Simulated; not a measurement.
**Relaxing LiPb**

The calculation used DFT r2SCAN, scalar-relativistic, plane waves, PAW. (500 eV cutoff, 14×14×14 k-mesh, Gaussian smearing of 0.10 eV, no spin polarisation)

What was changed: biaxial strain in the a-b plane, c and atoms relaxed: +1.0 %.

Spin–orbit coupling is left out, which can shift energies with elements as heavy as these.

Command:

```bash
dft run input.yaml --threads 1 --pin off --max-ram 2560MiB --backend cpu --events-out ev --progress --plain --runs-dir out
```

Input:

```yaml
crystal:
  lattice:
    - [3.5802289611, 0.0, 0.0]
    - [0.0, 3.5802289611, 0.0]
    - [0.0, 0.0, 3.5235124627]
  atoms:
    - { symbol: Li, position: [0.5, 0.5, 0.5] }
    - { symbol: Pb, position: [0.0, 0.0, 0.0] }
basis:
  ecutwfc: 500
kpoints:
  mp_grid: { grid: [14, 14, 14] }
hamiltonian:
  xc: r2scan
scf:
  occupations: { method: gaussian, width: 0.1 }
output:
  forces: true
  stress: true
  eigenvalues: true
relax:
  adjacent_minimum: "off"
  f_tol: 0.008
  max_steps: 40
  cell: { stress_tol: 0.015, fix: [a, b, gamma] }
```

F is the free energy. Steps run on the plane waves of an earlier cell, but the last one, and at times one on the way, on a freshly chosen basis, so a repeated geometry can differ a little in energy. The held parts of the cell keep their stress, so P needn't end at zero.

Steps:

| step | F − F(1) (eV) | largest force component (eV/Å) | V (Å³/atom) | P (GPa) |
| --- | --- | --- | --- | --- |
| 1 | 0.0000 | 0.000 | 22.582 | -0.57 |
| 2 | -0.0002 | 0.000 | 22.497 | -0.45 |
| 3 | -0.0002 | 0.000 | 22.484 | -0.43 |
| 4 | -0.0002 | 0.000 | 22.484 | -0.43 |

Relaxed structure:

```cif
data_structure
_symmetry_space_group_name_H-M 'P 1'
_symmetry_Int_Tables_number 1
_cell_length_a 3.5802
_cell_length_b 3.5802
_cell_length_c 3.5081
_cell_angle_alpha 90.000
_cell_angle_beta 90.000
_cell_angle_gamma 90.000
_cell_volume 44.97
loop_
_atom_site_label
_atom_site_type_symbol
_atom_site_fract_x
_atom_site_fract_y
_atom_site_fract_z
_atom_site_occupancy
Li1 Li 0.50000 0.50000 0.50000 1
Pb1 Pb 0.00000 0.00000 0.00000 1
```

Symmetry: P4/mmm, No. 123, tetragonal system. The conventional cell has a = 3.580 Å, b = 3.580 Å, c = 3.508 Å, α = 90.00°, β = 90.00°, γ = 90.00°. Li (site symmetry 4/mmm) is surrounded by 8 Pb at 3.08 Å and 6 Li at 3.51 to 3.58 Å. Pb (site symmetry 4/mmm) has 8 Li at 3.08 Å and 6 Pb at 3.51 to 3.58 Å as nearest neighbours.

The run converged. Time: 40 s on 1 thread of Oxide Virtual Turin-like Processor (Zen 5), with other jobs on the host, peak memory 0.63 GiB.